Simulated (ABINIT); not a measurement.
# Sn2Pt (Fm-3m) in ABINIT: further runs

One crystal, Sn2Pt, is run at these levels: PBE, LDA, PBEsol, RPBE; tasks: single point.

Everything below comes from runs of ABINIT 10.8.3 (patched build). Logs are shortened: lines on timing, memory, paths and dates and some standing lists are left out, and cuts for length are marked. The log counts tension as positive stress, the text compression.

### Step 1. Starting point

It takes space group Fm-3m (No. 225, cubic). Conventional cell: a = 6.425 Å, b = 6.425 Å, c = 6.425 Å, α = 90.00°, β = 90.00°, γ = 90.00°. Pt (site symmetry m-3m) has 8 Sn at 2.78 Å as nearest neighbours. Sn (site symmetry -43m) is surrounded by 4 Pt at 2.78 Å.

### Step 2. Single point, PBE

File run.abi:

```
pp_dirpath "./"
pseudos "Pt.GGA_PBE-JTH.xml, Sn.GGA_PBE-JTH.xml"

acell 8.5853301607 8.5853301607 8.5853301607
rprim
     0.0000000000     0.7071067812     0.7071067812
     0.7071067812     0.0000000000     0.7071067812
     0.7071067812     0.7071067812     0.0000000000
ntypat 2
znucl 78 50
natom 3
typat 1 2 2
xred
     0.0000000000     0.0000000000     0.0000000000
     0.7500000000     0.7500000000     0.7500000000
     0.2500000000     0.2500000000     0.2500000000

ecut 26.0
pawecutdg 48.0
pawxcdev 0

kptopt 1
ngkpt 7 7 7
nshiftk 1
shiftk 0.0 0.0 0.0

ixc 11

nband 23
occopt 3
tsmear 0.00183747

nstep 100
tolvrs 1.0e-9

iomode 3
prtwf 0
prtden 0
prteig 0
prtebands 0
```

Potentials or basis: JTH PAW PBE v2.0.

On the command line:

```
abinit run.abi > log 2>&1
```

run.abo:

```text
.Version 10.8.3 of ABINIT
 Symmetries : space group Fm -3 m (#225); Bravais cF (face-center cubic)
================================================================================
 Values of the parameters that define the memory need of the present run
     intxc =       0    ionmov =       0      iscf =      17    lmnmax =      18
     lnmax =       6     mgfft =      40  mpssoang =       3    mqgrid =    3001
     natom =       3  nloc_mem =       2    nspden =       1   nspinor =       1
    nsppol =       1      nsym =      48    n1xccc =       1    ntypat =       2
    occopt =       3   xclevel =       2
       mpw =        2851          nfft =       64000          nkpt =          20
 PAW method is used; the additional fine FFT grid is defined by:
   mgfftf=        54    nfftf =    157464
================================================================================
================================================================================

--------------------------------------------------------------------------------
------------- Echo of variables that govern the present computation ------------
--------------------------------------------------------------------------------
 -outvars: echo values of preprocessed input variables --------
            acell      8.5853301607E+00  8.5853301607E+00  8.5853301607E+00 Bohr
              amu      1.95080000E+02  1.18710000E+02
             ecut      2.60000000E+01 Hartree
              ixc          11
         kptrlatt        7    0    0      0    7    0      0    0    7
          kptrlen      6.00973111E+01
            natom           3
            nband          23
            ngfft          40      40      40
          ngfftdg          54      54      54
             nkpt          20
            nstep         100
             nsym          48
           ntypat           2
           occopt           3
        pawecutdg      4.80000000E+01 Hartree
         pawxcdev           0
           prtden           0
        prtebands           0
           prteig           0
            prtwf           0
            rprim      0.0000000000E+00  7.0710678120E-01  7.0710678120E-01
                       7.0710678120E-01  0.0000000000E+00  7.0710678120E-01
                       7.0710678120E-01  7.0710678120E-01  0.0000000000E+00
          spgroup         225
           tolvrs      1.00000000E-09
           tsmear      1.83747000E-03 Hartree
            typat      1  2  2
           useylm           1
           xangst      0.0000000000E+00  0.0000000000E+00  0.0000000000E+00
                       4.8187499968E+00  4.8187499968E+00  4.8187499968E+00
                       1.6062499989E+00  1.6062499989E+00  1.6062499989E+00
            xcart      0.0000000000E+00  0.0000000000E+00  0.0000000000E+00
                       9.1061177632E+00  9.1061177632E+00  9.1061177632E+00
                       3.0353725877E+00  3.0353725877E+00  3.0353725877E+00
             xred      0.0000000000E+00  0.0000000000E+00  0.0000000000E+00
                       7.5000000000E-01  7.5000000000E-01  7.5000000000E-01
                       2.5000000000E-01  2.5000000000E-01  2.5000000000E-01
            znucl       78.00000   50.00000

================================================================================

 chkinp: Checking input parameters for consistency.

================================================================================
== DATASET  1 ==================================================================

--- !DatasetInfo
iteration_state: {dtset: 1, }
dimensions: {natom: 3, nkpt: 20, mband: 23, nsppol: 1, nspinor: 1, nspden: 1, mpw: 2851, }
cutoff_energies: {ecut:  26.0, pawecutdg:  48.0, }
electrons: {nelect:   3.80000000E+01, charge:   0.00000000E+00, occopt:   3.00000000E+00, tsmear:   1.83747000E-03, }
meta: {optdriver: 0, ionmov: 0, optcell: 0, iscf: 17, paral_kgb: 0, }
...

 Exchange-correlation functional for the present dataset will be:
  GGA: Perdew-Burke-Ernzerhof functional - ixc=11
  J.P.Perdew, K.Burke, M.Ernzerhof, PRL 77, 3865 (1996)

 Real(R)+Recip(G) space primitive vectors, cartesian coordinates (Bohr,Bohr^-1):
 R(1)=  0.0000000  6.0707452  6.0707452  G(1)= -0.0823622  0.0823622  0.0823622
 R(2)=  6.0707452  0.0000000  6.0707452  G(2)=  0.0823622 -0.0823622  0.0823622
 R(3)=  6.0707452  6.0707452  0.0000000  G(3)=  0.0823622  0.0823622 -0.0823622
 Unit cell volume ucvol=  4.4746184E+02 bohr^3
 Angles (23,13,12)=  6.00000000E+01  6.00000000E+01  6.00000000E+01 degrees

 Coarse grid specifications (used for wave-functions):

 getcut: wavevector=  0.0000  0.0000  0.0000  ngfft=  40  40  40
         ecut(hartree)=     26.000   => boxcut(ratio)=   2.02979

 Fine grid specifications (used for densities):

 getcut: wavevector=  0.0000  0.0000  0.0000  ngfft=  54  54  54
         ecut(hartree)=     48.000   => boxcut(ratio)=   2.01744
[... 68 lines left out ...]
etotal    :  -1.66497480E+02
entropy   :   0.00000000E+00
fermie    :   2.93173666E-01
cartesian_stress_tensor: # hartree/bohr^3
- [ -2.05008533E-04,   0.00000000E+00,   0.00000000E+00, ]
- [  0.00000000E+00,  -2.05008533E-04,   0.00000000E+00, ]
- [  0.00000000E+00,   0.00000000E+00,  -2.05008533E-04, ]
pressure_GPa:   6.0316E+00
xred      :
- [  0.0000E+00,   0.0000E+00,   0.0000E+00, Pt]
- [  7.5000E-01,   7.5000E-01,   7.5000E-01, Sn]
- [  2.5000E-01,   2.5000E-01,   2.5000E-01, Sn]
cartesian_forces: # hartree/bohr
- [ -4.04272269E-31,   2.88765907E-31,   1.73259544E-31, ]
- [ -1.09731044E-30,   2.88765907E-31,   5.19778632E-31, ]
- [  1.50158271E-30,  -5.77531813E-31,  -6.93038176E-31, ]
force_length_stats: {min:   5.26156522E-31, max:   1.75174072E-30, mean:   1.17531802E-30, }
...

 Integrated electronic density in atomic spheres:
 ------------------------------------------------
 Atom  Sphere_radius  Integrated_density
    1        2.51622          8.70437251
    2        2.51086         11.97620612
    3        2.51086         11.97620612

================================================================================

 ----iterations are completed or convergence reached----

 Mean square residual over all n,k,spin=   40.254E-08; max=  68.010E-06
 reduced coordinates (array xred) for    3 atoms
       0.000000000000      0.000000000000      0.000000000000
       0.750000000000      0.750000000000      0.750000000000
       0.250000000000      0.250000000000      0.250000000000
 rms dE/dt=  4.9085E-30; max dE/dt=  1.0518E-29; dE/dt below (all hartree)
    1       0.000000000000      0.000000000000      0.000000000000
    2      -0.000000000000      0.000000000000      0.000000000000
    3       0.000000000000     -0.000000000000     -0.000000000000

 cartesian coordinates (angstrom) at end:
    1      0.00000000000000     0.00000000000000     0.00000000000000
    2      4.81874999681947     4.81874999681947     4.81874999681947
    3      1.60624999893982     1.60624999893982     1.60624999893982

 cartesian forces (hartree/bohr) at end:
    1     -0.00000000000000     0.00000000000000     0.00000000000000
    2     -0.00000000000000     0.00000000000000     0.00000000000000
    3      0.00000000000000    -0.00000000000000    -0.00000000000000
 frms,max,avg= 7.3809680E-31 1.5015827E-30   0.000E+00  0.000E+00  0.000E+00 h/b

 cartesian forces (eV/Angstrom) at end:
    1     -0.00000000000000     0.00000000000000     0.00000000000000
    2     -0.00000000000000     0.00000000000000     0.00000000000000
    3      0.00000000000000    -0.00000000000000    -0.00000000000000
 frms,max,avg= 3.7954464E-29 7.7214488E-29   0.000E+00  0.000E+00  0.000E+00 e/A
 length scales=  8.585330160700  8.585330160700  8.585330160700 bohr
              =  4.543161066038  4.543161066038  4.543161066038 angstroms
 Fermi (or HOMO) energy (hartree) =   0.29317   Average Vxc (hartree)=  -0.39609
 Eigenvalues (hartree) for nkpt=  20  k points:
 kpt#   1, nband= 23, wtk=  0.00292, kpt=  0.0000  0.0000  0.0000 (reduced coord)
  -0.51674   -0.51674   -0.51302   -0.51302   -0.51302   -0.50770   -0.50770   -0.50770
  -0.50342   -0.50342   -0.14464    0.09446    0.09446    0.09446    0.15596    0.15596
   0.18490    0.37864    0.37864    0.37864    0.39123    0.39123    0.39123
      occupation numbers for kpt#   1
   2.00000    2.00000    2.00000    2.00000    2.00000    2.00000    2.00000    2.00000
   2.00000    2.00000    2.00000    2.00000    2.00000    2.00000    2.00000    2.00000
   2.00000    0.00000    0.00000    0.00000    0.00000    0.00000    0.00000
 prteigrs : prtvol=0 or 1, do not print more k-points.

--- !EnergyTerms
iteration_state     : {dtset: 1, }
comment             : Components of total free energy in Hartree
kinetic             :  3.12252331351512E+01
hartree             :  5.18680465565072E+01
xc                  : -1.66245910712543E+01
Ewald energy        : -1.28979700350231E+02
psp_core            :  7.07712176026151E+00
local_psp           : -1.45299342040051E+02
PAW spherical_terms :  3.42360927687738E+01
internal            : -1.66497139240842E+02
'-kT*entropy'       : -3.24193412097248E-04
total_energy        : -1.66497463434254E+02
total_energy_eV     : -4.53062678648559E+03
...

--- !EnergyTermsDC
iteration_state     : {dtset: 1, }
comment             : '"Double-counting" decomposition of free energy'
band_energy         : -8.09571702344972E+00
Ewald energy        : -1.28979700350231E+02
psp_core            :  7.07712176026151E+00
xc_dc               : -5.60148103125065E+01
PAW spherical_terms :  1.95159506164233E+01
internal            : -1.66497155309502E+02
'-kT*entropy'       : -3.24193412097248E-04
total_energy_dc     : -1.66497479502914E+02
total_energy_dc_eV  : -4.53062722373611E+03
...

--- !EnergyTermsWithPAWCore
iteration_state     : {dtset: 1, }
comment             : 'Components of total free energy, including PAW core contributions'
Total energy        : -3.07684647377427E+04
Total energy DC     : -3.07684647538114E+04
Total energy (eV)   : -8.37252578174564E+05
Total energy DC (eV): -8.37252578611815E+05
...

 Cartesian components of stress tensor (hartree/bohr^3)
  sigma(1 1)= -2.05008533E-04  sigma(3 2)=  0.00000000E+00
  sigma(2 2)= -2.05008533E-04  sigma(3 1)=  0.00000000E+00
  sigma(3 3)= -2.05008533E-04  sigma(2 1)=  0.00000000E+00

-Cartesian components of stress tensor (GPa)         [Pressure=  6.0316E+00 GPa]
- sigma(1 1)= -6.03155929E+00  sigma(3 2)=  0.00000000E+00
- sigma(2 2)= -6.03155929E+00  sigma(3 1)=  0.00000000E+00
- sigma(3 3)= -6.03155929E+00  sigma(2 1)=  0.00000000E+00

== END DATASET(S) ==============================================================
================================================================================

 -outvars: echo values of variables after computation  --------
            acell      8.5853301607E+00  8.5853301607E+00  8.5853301607E+00 Bohr
           etotal     -1.6649747950E+02
            fcart     -4.0427226912E-31  2.8876590652E-31  1.7325954391E-31
                      -1.0973104448E-30  2.8876590652E-31  5.1977863173E-31
                       1.5015827139E-30 -5.7753181303E-31 -6.9303817564E-31
            rprim      0.0000000000E+00  7.0710678120E-01  7.0710678120E-01
                       7.0710678120E-01  0.0000000000E+00  7.0710678120E-01
                       7.0710678120E-01  7.0710678120E-01  0.0000000000E+00
           strten     -2.0500853345E-04 -2.0500853345E-04 -2.0500853345E-04
                       0.0000000000E+00  0.0000000000E+00  0.0000000000E+00
           xangst      0.0000000000E+00  0.0000000000E+00  0.0000000000E+00
                       4.8187499968E+00  4.8187499968E+00  4.8187499968E+00
                       1.6062499989E+00  1.6062499989E+00  1.6062499989E+00
             xred      0.0000000000E+00  0.0000000000E+00  0.0000000000E+00
                       7.5000000000E-01  7.5000000000E-01  7.5000000000E-01
                       2.5000000000E-01  2.5000000000E-01  2.5000000000E-01
 Calculation completed.
```

Run time: 84 s. Hardware: 1 thread of Arm Neoverse V1, shared host; peak memory 0.17 GiB.

Results:

```
Free energy                                           : -4530.6272 eV
Pressure                                              : 6.0 GPa
Band gap on the k mesh                                : none (metal or under the smearing width)
Valence electrons inside the program's atomic spheres : Pt 8.70; Sn 11.98
```

### Step 3. Single point, LDA

Edit run.abi of step 2 so:

```diff
@@ -19,3 +19,2 @@
 pawecutdg 48.0
-pawxcdev 0
 
@@ -26,3 +25,3 @@
 
-ixc 11
+ixc 7
```

Potentials or basis: JTH PAW PBE v2.0.

On the command line:

```
abinit run.abi > log 2>&1
```

It took 79 s on 1 thread of Arm Neoverse V1, shared host; peak memory 0.14 GiB.

It converged, with:

```yaml
Free_energy: -4542.6283 eV
Pressure: -1.3 GPa
Band_gap_on_the_k_mesh: none (metal or under the smearing width)
Valence_electrons_inside_the_program's_atomic_spheres: Pt 8.71; Sn 12.00
```

Levels at points of the mesh, in eV from the Fermi level:
| k point | band 16 | band 17 | band 18 | band 19 | band 20 | band 21 | band 22 | band 23 |
| --- | --- | --- | --- | --- | --- | --- | --- | --- |
| (0.00, 0.00, 0.00) | -3.68 | -3.13 | 2.33 | 2.33 | 2.33 | 2.67 | 2.67 | 2.67 |

Caveat: the PAW data sets were made with another functional, which shifts forces and pressure a little.

### Step 4. Single point, PBEsol

Edit run.abi of step 3 so:

```diff
@@ -19,2 +19,3 @@
 pawecutdg 48.0
+pawxcdev 0
 
@@ -25,3 +26,3 @@
 
-ixc 7
+ixc -116133
```

On the command line:

```
abinit run.abi > log 2>&1
```

Run time: 1.9 min. Hardware: 1 thread of Arm Neoverse V1, shared host; peak memory 0.17 GiB.

It converged, with:

```yaml
Free_energy: -4532.0378 eV
Pressure: 1.3 GPa
Band_gap_on_the_k_mesh: none (metal or under the smearing width)
Valence_electrons_inside_the_program's_atomic_spheres: Pt 8.70; Sn 11.98
```

Levels at points of the mesh, in eV from the Fermi level:
```csv
k point,band 16,band 17,band 18,band 19,band 20,band 21,band 22,band 23
"(0.00, 0.00, 0.00)",-3.70,-2.97,2.34,2.34,2.34,2.67,2.67,2.67
```

Caveat: the PAW data sets were made with another functional, which shifts forces and pressure a little.

### Step 5. Single point, RPBE

Edit run.abi of step 4 so:

```diff
@@ -26,3 +26,3 @@
 
-ixc -116133
+ixc 15
```

On the command line:

```
abinit run.abi > log 2>&1
```

It took 2.1 min on 1 thread of Arm Neoverse V1, shared host; peak memory 0.17 GiB.

The run converged. Its results:

```
Free energy                                           : -4526.7186 eV
Pressure                                              : 8.3 GPa
Band gap on the k mesh                                : none (metal or under the smearing width)
Valence electrons inside the program's atomic spheres : Pt 8.71; Sn 11.97
```

Levels at points of the mesh, in eV from the Fermi level:
```tsv
k point	band 17	band 18	band 19	band 20	band 21	band 22
(0.00, 0.00, 0.00)	-2.88	2.32	2.32	2.32	2.66	2.66
```

Caveat: the PAW data sets were made with another functional, which shifts forces and pressure a little.

### Step 6. Overview

```csv
level,gap on the mesh (eV),pressure (GPa)
PBE,none,6.0
LDA,none,-1.3
PBEsol,none,1.3
RPBE,none,8.3
```

Alike in all rows: task single point; potentials or basis JTH PAW PBE v2.0; no spin polarisation; cell as given; k mesh 7 × 7 × 7; cutoff (eV) 707; smearing fermi-dirac 0.05 eV.

Every run on the cell as given and a fine mesh finds a metal. The pressure there spans -1.3 GPa (LDA) to 8.3 GPa (RPBE); a positive pressure means that this level wants a larger cell, a negative one a smaller.

Caveats: the PAW data sets were made with another functional, which shifts forces and pressure a little (some runs).

Absolute energies hang on the potentials; compare differences alone.
